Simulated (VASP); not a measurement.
A calculation with VASP 6.6.1 of NiO2 (ASE script, structure from a POSCAR):

Contents of run.py:

```python
from ase.calculators.vasp import Vasp
from ase.dft.bandgap import bandgap
from ase.io import read

atoms = read('POSCAR')
atoms.set_initial_magnetic_moments([1.0, 0.0, 0.0])
calc = Vasp(
    directory='calc',
    xc='rpbe',
    pp='PBE',
    setups={'base': 'minimal', 'Ni': '_GW', 'O': '_GW'},
    prec='Accurate',
    encut=550,
    ediff=1e-06,
    ismear=0,
    sigma=0.05,
    lreal=False,
    lasph=True,
    nelm=100,
    algo='Normal',
    isif=2,
    lwave=False,
    lcharg=True,
    ispin=2,
    lorbit=11,
    lmaxmix=4,
    lelf=True,
    lvhar=True,
    kpts=[11, 11, 6],
    gamma=True,
    nbands=22,
)
atoms.calc = calc

print('energy (eV):', atoms.get_potential_energy())
print('free energy (eV):', atoms.get_potential_energy(force_consistent=True))
print('forces (eV/A):')
print(atoms.get_forces())
print('stress (eV/A^3, Voigt):', atoms.get_stress())
print('Fermi level (eV):', calc.get_fermi_level())
print('moment (muB):', atoms.get_magnetic_moment())
print('site moments (muB):', atoms.get_magnetic_moments())
gap, top, bottom = bandgap(calc)
print('band gap (eV):', gap, 'from (spin, k, band)', top, 'to', bottom)
```

File POSCAR:

```
NiO2
1.0
    2.7987818650      0.0000000000      0.0000000000
   -1.3993909325      2.4238161948      0.0000000000
    0.0000000000      0.0000000000      4.6182730000
Ni O
1 2
Direct
    0.0000000000      0.0000000000      0.5000000000
    0.3333333333      0.6666666667      0.2939610000
    0.6666666667      0.3333333333      0.7060390000
```

Potentials or basis: VASP PAW PBE potentials, release 64 (Ni_GW, O_GW).

Launch:

```console
$ python run.py
```

The cell comes from a database or a generator and needn't be the stable form of this composition.

Write the same calculation in another form: native input, structure from a POSCAR.

As run:

INCAR

```
SYSTEM = NiO2
  PREC = Accurate
  ENCUT = 550
  EDIFF = 1E-7
  ISMEAR = 0
  SIGMA = 0.05
  LREAL = .False.
  LASPH = .True.
  NELM = 150
  ALGO = Fast
  ISIF = 2
  LWAVE = .False.
  LCHARG = .True.
  ISPIN = 2
  MAGMOM = 1 0 0
  LORBIT = 11
  LMAXMIX = 4
  GGA = RP
  LELF = .True.
  LVHAR = .True.
```

The input KPOINTS:

```
regular mesh
0
Gamma
  11 11 6
  0 0 0
```

POSCAR

```
NiO2
1.0
    2.7987818650      0.0000000000      0.0000000000
   -1.3993909325      2.4238161948      0.0000000000
    0.0000000000      0.0000000000      4.6182730000
Ni O
1 2
Direct
    0.0000000000      0.0000000000      0.5000000000
    0.3333333333      0.6666666667      0.2939610000
    0.6666666667      0.3333333333      0.7060390000
```

Potentials or basis: VASP PAW PBE potentials, release 64 (Ni_GW, O_GW).

The run is started by

```console
$ cat potpaw_PBE.64/Ni_GW/POTCAR potpaw_PBE.64/O_GW/POTCAR > POTCAR
$ mpirun -np 1 vasp_std > vasp.out
```

Both were run:

|  | ASE script, structure from a POSCAR | native input, structure from a POSCAR |
| --- | --- | --- |
| Pressure | 7.0 GPa | 7.0 GPa |
| Largest force | 0.173 eV/Å | 0.172 eV/Å |
| Band gap on the k mesh | 0.99 eV, indirect (least direct gap 1.24 eV) | 0.99 eV, indirect (least direct gap 1.24 eV) |
| Net moment | 0.00 μB per cell | 0.00 μB per cell |
| Valence electrons inside the program's atomic spheres | Ni 9.42; O 4.87 | Ni 9.42; O 4.87 |

Keys that steer only the numerical path or the files written may differ.

Caveat: the PAW data sets were made with another functional, which shifts forces and pressure a little; an odd mesh through Γ misses points on the zone boundary, where band edges often lie.

Of two timed runs behind this (RPBE single point; inputs of 3 atoms), the shorter took 72 s of wall time and the longer 85 s, on one MPI rank of Intel Xeon Platinum 8488C (Sapphire Rapids). The hosts were shared, so the times are rough.
